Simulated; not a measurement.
# Si (I4/mmm): notebook, part 2 of 2

Earlier steps stand in the parts before.

## 3. Relaxation of cell and atoms, PBE+D4

File input.yaml:

```yaml
crystal:
  lattice:
    - [-1.62691493, 1.62691493, 1.32032985]
    - [1.62691493, -1.62691493, 1.32032985]
    - [1.62691493, 1.62691493, -1.32032985]
  atoms:
    - { symbol: Si, position: [0.0, 0.0, 0.0] }
hamiltonian:
  xc: pbe
  pseudopotentials: { kind: paw }
  dispersion: d4
kpoints:
  mp_grid: { grid: [13, 13, 13] }
scf:
  occupations: { method: fermi_dirac, width: 0.05 }
output:
  forces: true
  stress: true
  eigenvalues: true
relax:
  f_tol: 0.01
  max_steps: 40
  cell: { stress_tol: 0.05 }
```

Potentials or basis: built-in PAW.

Started as:

```sh
> dft run input.yaml --threads 2 --pin off --max-ram 5632MiB --backend cpu --events-out ev --progress --plain --runs-dir out
```

Output:

```text
Warning: RAYON_NUM_THREADS=2 ignored (pool sized by the plan → 2); use --threads N
Engine: dft, aarch64-unknown-linux-gnu
Pseudopotentials: kind: paw
Pseudopotential: Si, paw, valence charge 4, recommended cutoff 420 eV (normal), Si.paw
Functional definition: PBE
  parameter kappa = 0.804
  parameter beta = 0.06672455060314922
  exchange = pbe_x(kappa = kappa, mu = beta*pi^2/3)
  correlation = pbe_c(beta = beta)
Crystal: 1 atoms, lattice volume = 13.979 Å³
Basis set: ecut = 420 eV, 273 PW (Γ), exchange–correlation on 36×36×36 points (8 copies of the dense FFT grid, shifted against one another)
Bands: 6, of which v1, the nominal top of the filled ones, is band 2 counted from 1 (1 counted from 0)
Symmetry: 16 space group operations
Space group: I4/mmm (ITA 139), of the structure as read, at distance tolerance 2.4e-5 Å
k-points: 196 of 2197
Non-local potential: Si, projectors of the file, l = 0: 2, l = 1: 2, l = 2: 2
PAW form: soft (Blöchl's): semilocal exchange-correlation on the pseudo side does not see the compensation charge
PAW one-centre angular grid: Si, 110 points (default); XC on 64 Gauss nodes
Initial density: superposition of atomic densities (neutral atoms: chi_scale 0, normalization atom), corrected by the library's trained network
Initial wavefunctions: pseudopotential atomic-orbital guess
Functional: x = pbe(κ = 0.804, μ = 0.2195149727645171), c = pbe(β = 0.06672455060314922)
SCF iter   1: F=—  HF=-635.770809 eV  |F-HF|=—  |Δ(HF+E_count)|=         —  Δρ=1.62e-3  dr2=1.82e-4  ethr=1.77e-3  ⟨swp⟩=5.3  Hψ=11123  notcnv=0
preconditioner: auto → none  [metal: Δε(μ)=0.024 eV  Ē_g=14.073 eV  σ=0.050 eV  W_gap=0.12  n_scr=0 (ndim 8)  ℏωp=19.9 eV  f_vac=0.000  D(μ)=0.62/eV (n_scr^D=4)]
SCF iter   2: F=—  HF=-635.770899 eV  |F-HF|=—  |Δ(HF+E_count)|=   9.02e-5  Δρ=8.27e-4  dr2=4.64e-5  ethr=4.55e-6  ⟨swp⟩=1.9  Hψ=2923  notcnv=0
SCF iter   3: F=—  HF=-635.770936 eV  |F-HF|=—  |Δ(HF+E_count)|=   3.75e-5  Δρ=6.99e-5  dr2=6.25e-7  ethr=1.16e-6  ⟨swp⟩=2.0  Hψ=1519  notcnv=0
iter 4 did not close the SCF: its close was put off for the readings that it lacked (scf_convergence_deferred on its scf_iter line)
SCF iter   4: F=-635.770936 eV  HF=-635.770936 eV  |F-HF|=1.35e-8  |Δ(HF+E_count)|=   2.39e-7  Δρ=2.61e-5  dr2=6.78e-8  ethr=1.56e-8  ⟨swp⟩=1.0  Hψ=1139  notcnv=0
[... 80 lines left out ...]
Fermi energy:    11.314016 eV
--- Per-component energies (eV) ---
  E_band       = 21.716733
  E_kinetic    = 42.239063
  E_local      = 3.478522  (includes V_loc(G=0)·N_el)
  E_nonlocal   = 25.377387
  E_hartree    = 0.538140
  E_xc         = -56.461903
  E_vxc        = -48.438658  (∫ρ·V_xc dr)
  E_paw        = -512.274031  (= ΣΔE_a)
  E_vpaw       = -2.015868  (= ΣTr[D̂ρ^β])
  E_aug_tail   = 0.000007  (compensation charges beyond the density's cutoff)
  E_ewald      = -138.212063
  E_disp       = -0.461800  (pairwise vdW)
  E_smearing   = -0.002614  (= −TS)
  E_closure    = 0.000000  (closes the sum)
  Σ components = -635.779291   (vs F -635.779291, Δ=0.00e0)
--- Forces (eV/Å), atoms counted from 1 ---
  atom   1  Si     0.00000000     0.00000000    -0.00000000
  max |Σ_I F_I| component: 1.97e-31 eV/Å
--- Stress (GPa, compression-positive) ---
        0.029158       0.000000       0.000000
        0.000000       0.029158      -0.000000
        0.000000      -0.000000      -0.036056
  P = ⅓ Tr σ = 0.0074 GPa (0.074 kbar)
--- Band table (eV; the first three rows and the last of 196) ---
  k-point 0: bands = ["-3.5543", "20.3342", "21.0095", "21.0095", "23.6528", "26.1156"]
  k-point 1: bands = ["-3.3962", "17.7954", "21.1204", "22.2072", "24.6921", "25.1182"]
  k-point 2: bands = ["-2.9228", "14.7200", "21.4454", "22.6918", "23.9224", "26.0949"]
  k-point 195: bands = ["7.2888", "8.6222", "10.0835", "12.8632", "16.8091", "19.0795"]
--- Relaxed structure (7 steps of the walk, 6 accepted, 1 SCFs on fresh bases) ---
  F+E_penalty+E_count = -635.77929097 eV   max|allowed force component| = 0.000e0 eV/Å   (the final SCF, on the basis selected at the relaxed cell)
  cell:  # Å, volume = 13.8246 Å³
    - [-1.6442567214656694, 1.6442567214656694, 1.2783571415541004]
    - [1.6442567214656694, -1.6442567214656694, 1.2783571415541004]
    - [1.6442567214656694, 1.6442567214656694, -1.2783571415541004]
  atoms:
    - { symbol: Si, position: [0.0, 0.0, 0.0] }
```

Wall time 7.1 s (2 threads of Arm Neoverse V2, shared host); peak memory 0.28 GiB.

Results:

| Item | Value |
| --- | --- |
| Free energy | -635.7793 eV |
| Relaxed volume | 13.82 Å³/atom |
| Relaxed cell | a = 2.654 Å, b = 2.654 Å, c = 2.654 Å, α = 103.42°, β = 103.42°, γ = 122.40° |
| Space group after relaxing (to 0.05 Å) | I4/mmm (No. 139) |
| Energy gained by relaxing | 8.4 meV/atom |
| Ionic steps | 7 |
| Pressure after relaxing | 0.0 GPa |
| Band gap on the k mesh | none (metal or under the smearing width) |

The path:
```
step  energy change (eV)  largest force (eV/Å)  volume (Å³)
   1              0.0000                0.0000        13.98
   2             -0.0031                0.0000        13.88
   3             -0.0066                0.0000        13.86
   4             -0.0082                0.0000        13.80
   5             -0.0083                0.0000        13.84
   6             -0.0084                0.0000        13.82
   7             -0.0084                0.0000        13.82
```

Final structure:
```
CELL_PARAMETERS angstrom
-1.64426 1.64426 1.27836
1.64426 -1.64426 1.27836
1.64426 1.64426 -1.27836
ATOMIC_POSITIONS crystal
Si 0.00000 0.00000 0.00000
```

Caveat: the plane-wave basis is chosen anew once the cell has moved, so the energies of steps on either side of that aren't comparable; pairwise dispersion overbinds metals, which lowers pressure and volume.

## 4. Relaxation of cell and atoms, PBEsol+D3(BJ)

Edit input.yaml of step 3 so:

```diff
@@ -8,5 +8,5 @@
 hamiltonian:
-  xc: pbe
+  xc: pbesol
   pseudopotentials: { kind: paw }
-  dispersion: d4
+  dispersion: d3bj
 kpoints:
```

Started as:

```sh
> dft run input.yaml --threads 2 --pin off --max-ram 5632MiB --backend cpu --events-out ev --progress --plain --runs-dir out
```

Wall time 6.2 s (2 threads of Arm Neoverse V2, shared host); peak memory 0.28 GiB.

It converged, with:

```
Free energy                            : -621.5278 eV
Relaxed volume                         : 13.54 Å³/atom
Relaxed cell                           : a = 2.635 Å, b = 2.635 Å, c = 2.635 Å, α = 103.47°, β = 103.47°, γ = 122.29°
Space group after relaxing (to 0.05 Å) : I4/mmm (No. 139)
Energy gained by relaxing              : 11.4 meV/atom
Ionic steps                            : 8
Pressure after relaxing                : 0.0 GPa
Band gap on the k mesh                 : none (metal or under the smearing width)
```

The path:
| step | energy change (eV) | largest force (eV/Å) | volume (Å³) |
| --- | --- | --- | --- |
| 1 | 0.0000 | 0.0000 | 13.98 |
| 2 | -0.0063 | 0.0000 | 13.66 |
| 3 | -0.0094 | 0.0000 | 13.26 |
| 4 | -0.0110 | 0.0000 | 13.46 |
| 5 | -0.0114 | 0.0000 | 13.55 |
| 6 | -0.0115 | 0.0000 | 13.54 |
| 7 | -0.0115 | 0.0000 | 13.54 |
| 8 | -0.0114 | 0.0000 | 13.54 |

Final structure:
```yaml
crystal:
  lattice:
    - [-1.63163, 1.63163, 1.27147]
    - [1.63163, -1.63163, 1.27147]
    - [1.63163, 1.63163, -1.27147]
  atoms:
    - { symbol: Si, position: [0.00000, 0.00000, 0.00000] }
```

Levels at points of the mesh, in eV from the Fermi level:
| k point | band 1 | band 2 | band 3 | band 4 | band 5 | band 6 |
| --- | --- | --- | --- | --- | --- | --- |
| (0.00, 0.00, 0.00) | -15.06 | 9.10 | 9.91 | 9.91 | 12.44 | 15.08 |

Caveat: the plane-wave basis is chosen anew once the cell has moved, so the energies of steps on either side of that aren't comparable; pairwise dispersion overbinds metals, which lowers pressure and volume; the PAW data sets come from PBE, with cores solved anew for the run's functional, which leaves a small shift of forces and pressure.

## 5. Relaxation of cell and atoms, PBEsol+D4

Edit input.yaml of step 4 so:

```diff
@@ -10,3 +10,3 @@
   pseudopotentials: { kind: paw }
-  dispersion: d3bj
+  dispersion: d4
 kpoints:
```

Potentials or basis: built-in PAW.

Started as:

```sh
> dft run input.yaml --threads 2 --pin off --max-ram 5632MiB --backend cpu --events-out ev --progress --plain --runs-dir out
```

Output:

```text
Warning: RAYON_NUM_THREADS=2 ignored (pool sized by the plan → 2); use --threads N
[... 3 set-up lines as earlier in the session ...]
Functional definition: PBEsol
  exchange = pbesol_x
  correlation = pbesol_c
Crystal: 1 atoms, lattice volume = 13.979 Å³
Basis set: ecut = 420 eV, 273 PW (Γ), exchange–correlation on 36×36×36 points (8 copies of the dense FFT grid, shifted against one another)
Bands: 6, of which v1, the nominal top of the filled ones, is band 2 counted from 1 (1 counted from 0)
[... 2 set-up lines as earlier in the session ...]
k-points: 196 of 2197
[... 2 set-up lines as earlier in the session ...]
PAW frozen core: Si, regenerated for the run's functional, and the local potential with it (the file was generated under x = pbe(κ = 0.804, μ = 0.2195149727645171), c = pbe(β = 0.06672455060314922))
[... 2 set-up lines as earlier in the session ...]
[... 106 lines left out ...]
  E_smearing   = -0.002688  (= −TS)
  E_closure    = -0.000000  (closes the sum)
  Σ components = -621.400904   (vs F -621.400904, Δ=0.00e0)
--- Forces (eV/Å), atoms counted from 1 ---
  atom   1  Si     0.00000000     0.00000000    -0.00000000
  max |Σ_I F_I| component: 1.97e-31 eV/Å
--- Stress (GPa, compression-positive) ---
        0.012803       0.000000      -0.000000
        0.000000       0.012803      -0.000000
        0.000000       0.000000      -0.046837
  P = ⅓ Tr σ = -0.0071 GPa (-0.071 kbar)
--- Band table (eV; the first three rows and the last of 196) ---
  k-point 0: bands = ["-3.5896", "20.3822", "21.0612", "21.0612", "23.6785", "26.1178"]
  k-point 1: bands = ["-3.4308", "17.8355", "21.1721", "22.2508", "24.7270", "25.1118"]
  k-point 2: bands = ["-2.9553", "14.7486", "21.4966", "22.7291", "23.9115", "26.1284"]
  k-point 195: bands = ["7.3051", "8.6365", "10.1181", "12.8259", "16.7619", "19.0461"]
--- Relaxed structure (7 steps of the walk, 5 accepted, 1 SCFs on fresh bases) ---
  F+E_penalty+E_count = -621.40090435 eV   max|allowed force component| = 0.000e0 eV/Å   (the final SCF, on the basis selected at the relaxed cell)
  cell:  # Å, volume = 13.7623 Å³
    - [-1.6406820463935123, 1.6406820463935123, 1.2781530822085874]
    - [1.6406820463935123, -1.6406820463935123, 1.2781530822085874]
    - [1.6406820463935123, 1.6406820463935123, -1.2781530822085874]
  atoms:
    - { symbol: Si, position: [0.0, 0.0, 0.0] }
```

Wall time 7.2 s (2 threads of Arm Neoverse V2, shared host); peak memory 0.28 GiB.

Results:

```
Free energy                            : -621.4009 eV
Relaxed volume                         : 13.76 Å³/atom
Relaxed cell                           : a = 2.649 Å, b = 2.649 Å, c = 2.649 Å, α = 103.46°, β = 103.46°, γ = 122.30°
Space group after relaxing (to 0.05 Å) : I4/mmm (No. 139)
Energy gained by relaxing              : 7.8 meV/atom
Ionic steps                            : 6
Pressure after relaxing                : 0.0 GPa
Band gap on the k mesh                 : none (metal or under the smearing width)
```

Step by step:
| step | energy change (eV) | largest force (eV/Å) | volume (Å³) |
| --- | --- | --- | --- |
| 1 | 0.0000 | 0.0000 | 13.98 |
| 2 | -0.0030 | 0.0000 | 13.82 |
| 3 | -0.0067 | 0.0000 | 13.78 |
| 4 | -0.0079 | 0.0000 | 13.77 |
| 5 | -0.0079 | 0.0000 | 13.76 |
| 6 | -0.0078 | 0.0000 | 13.76 |

Final structure:
```yaml
crystal:
  lattice:
    - [-1.64068, 1.64068, 1.27815]
    - [1.64068, -1.64068, 1.27815]
    - [1.64068, 1.64068, -1.27815]
  atoms:
    - { symbol: Si, position: [0.00000, 0.00000, 0.00000] }
```

Caveat: the plane-wave basis is chosen anew once the cell has moved, so the energies of steps on either side of that aren't comparable; pairwise dispersion overbinds metals, which lowers pressure and volume; the PAW data sets come from PBE, with cores solved anew for the run's functional, which leaves a small shift of forces and pressure.

## 6. Relaxation of cell and atoms, RPBE+D3(BJ)

Edit input.yaml of step 5 so:

```diff
@@ -8,5 +8,5 @@
 hamiltonian:
-  xc: pbesol
+  xc: rpbe
   pseudopotentials: { kind: paw }
-  dispersion: d4
+  dispersion: d3bj
 kpoints:
```

Potentials or basis: built-in PAW.

Started as:

```sh
> dft run input.yaml --threads 2 --pin off --max-ram 5632MiB --backend cpu --events-out ev --progress --plain --runs-dir out
```

Wall time 6.3 s (2 threads of Arm Neoverse V2, shared host); peak memory 0.28 GiB.

The run converged. Its results:

```
Free energy                            : -640.5974 eV
Relaxed volume                         : 11.58 Å³/atom
Relaxed cell                           : a = 2.486 Å, b = 2.486 Å, c = 2.486 Å, α = 104.95°, β = 104.95°, γ = 118.96°
Space group after relaxing (to 0.05 Å) : I4/mmm (No. 139)
Energy gained by relaxing              : 198.6 meV/atom
Ionic steps                            : 8
Pressure after relaxing                : 0.0 GPa
Band gap on the k mesh                 : none (metal or under the smearing width)
```

The path:
| step | energy change (eV) | largest force (eV/Å) | volume (Å³) |
| --- | --- | --- | --- |
| 1 | 0.0000 | 0.0000 | 13.98 |
| 2 | -0.1802 | 0.0000 | 12.21 |
| 3 | -0.1906 | 0.0000 | 11.24 |
| 4 | -0.1985 | 0.0000 | 11.62 |
| 5 | -0.1987 | 0.0000 | 11.60 |
| 6 | -0.1987 | 0.0000 | 11.58 |
| 7 | -0.1987 | 0.0000 | 11.58 |
| 8 | -0.1986 | 0.0000 | 11.58 |

Final structure:
```yaml
crystal:
  lattice:
    - [-1.51416, 1.51416, 1.26234]
    - [1.51416, -1.51416, 1.26234]
    - [1.51416, 1.51416, -1.26234]
  atoms:
    - { symbol: Si, position: [0.00000, 0.00000, 0.00000] }
```

Levels at points of the mesh, in eV from the Fermi level:
```tsv
k point	band 1	band 2	band 3	band 4	band 5	band 6
(0.00, 0.00, 0.00)	-16.60	10.46	12.86	12.86	14.48	16.08
```

Caveat: the volume moved by over 15 %; the plane-wave basis is chosen anew once the cell has moved, so the energies of steps on either side of that aren't comparable; pairwise dispersion overbinds metals, which lowers pressure and volume; the PAW data sets come from PBE, with cores solved anew for the run's functional, which leaves a small shift of forces and pressure.

## 7. Summary

| level | gap on the mesh (eV) | pressure (GPa) | relaxed volume (Å³/atom) |
| --- | --- | --- | --- |
| PBE+D3(BJ) | none | 0.0 | 13.77 |
| PBE+D4 | none | 0.0 | 13.82 |
| PBEsol+D3(BJ) | none | 0.0 | 13.54 |
| PBEsol+D4 | none | 0.0 | 13.76 |
| RPBE+D3(BJ) | none | 0.0 | 11.58 |

Alike in all rows: task relaxation of cell and atoms; potentials or basis built-in PAW; no spin polarisation; cell relaxed; k mesh 13 × 13 × 13; cutoff (eV) 420; smearing fermi-dirac 0.05 eV.

Caveats: the plane-wave basis is chosen anew once the cell has moved, so the energies of steps on either side of that aren't comparable; pairwise dispersion overbinds metals, which lowers pressure and volume; the PAW data sets come from PBE, with cores solved anew for the run's functional, which leaves a small shift of forces and pressure (some runs); the volume moved by over 15 % (some runs).

Absolute energies hang on the potentials; compare differences alone.
